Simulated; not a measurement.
## Two states of FeClO

```
Fe O Cl
1.0
     3.73836    7.92532    0.00000
     0.00000    7.92532    3.28975
     3.73836    0.00000    3.28975
Fe O Cl
4 4 4
Direct
  0.29850 0.79850 0.70150
  0.79850 0.29850 0.20150
  0.20150 0.70150 0.29850
  0.70150 0.20150 0.79850
  0.45850 0.45850 0.54150
  0.95850 0.95850 0.04150
  0.04150 0.04150 0.45850
  0.54150 0.54150 0.95850
  0.15250 0.15250 0.84750
  0.65250 0.65250 0.34750
  0.34750 0.34750 0.15250
  0.84750 0.84750 0.65250
```

Single point with PBE, with U_eff = 5.73 eV on Fe d, U_eff = 5.32 eV on O p (all-electron-ortho-atomic projectors). Cutoff 420 eV, PAW datasets, 4×4×4 Γ-centred k mesh, fermi-dirac filling (width 0.1167 eV).

State A: Fe1 up, Fe2 up, Fe3 up, Fe4 up, O5 up, O6 up, O7 up, O8 up (collinear spin). State B: Fe1 up, Fe2 down, Fe3 up, Fe4 down (collinear spin).

**Question.** Compare the two self-consistent states.

**Answer.** State B is lower by 14.5 meV an atom at zero smearing.

```
state  free energy (meV/atom)  largest moment in a small sphere (μB)  net moment (μB/cell)  gap on mesh (eV)  pressure (GPa)  largest force (eV/Å)
    A                    14.5                                   3.86                 20.00              1.83            13.0                  1.81
    B                     0.0                                   3.84                  0.00              2.33            12.1                  1.83
```

Origin: a database entry at a rescaled volume. Caveats: atoms or cell far from equilibrium; gaps of Fe, Co and Ni magnets come out low on these datasets.

Timing: of two timed runs behind this (inputs of 12 atoms), the shorter took 77 s of wall time and the longer 2.1 min, on 2 threads (processor not recorded). The program was a development build.
